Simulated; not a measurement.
The system is ZnNi.

```
Zn Ni
1.0
     2.75418    0.00000    0.00000
     0.00000    2.75418    0.00000
     0.00000    0.00000    3.21400
Zn Ni
1 1
Direct
  0.50000 0.50000 0.50000
  0.00000 0.00000 0.00000
```

Base run:

- Program: an electronic-structure code
- Functional: PBE
- Potentials or basis: built-in PAW
- Cutoff: 420 eV (not typed: the program's choice for these potentials)
- k mesh: 8 × 8 × 7
- Occupations: fermi-dirac, width 0.05 eV
- Spin: collinear spin, ferromagnetic start
- Starting moments: [0.0, 1.2] μB
- Fixed moment: 1.2 μB

Its results: pressure 4.3 GPa; site moments Zn +0.09; Ni +0.94 μB.

**Question.** The run is repeated on the same cell with these changes: fixed moment from 1.2 μB to 0.8 μB; moments at the start from [0.0, 1.2] to [0.0, 0.8]. What comes out?

**Answer.** Pressure 1.6 GPa; site moments Zn +0.05; Ni +0.67 μB.

Caveats: the total moment is fixed, so each spin has its own Fermi level; the thresholds are loose for stress.

Of two timed runs behind this (PBE single point; inputs of 2 atoms), the shorter needed 1.6 s of wall time and the longer 1.8 s, on 2 threads of AMD EPYC 7R13 (Zen 3). The hosts were shared, and the program was a development build.
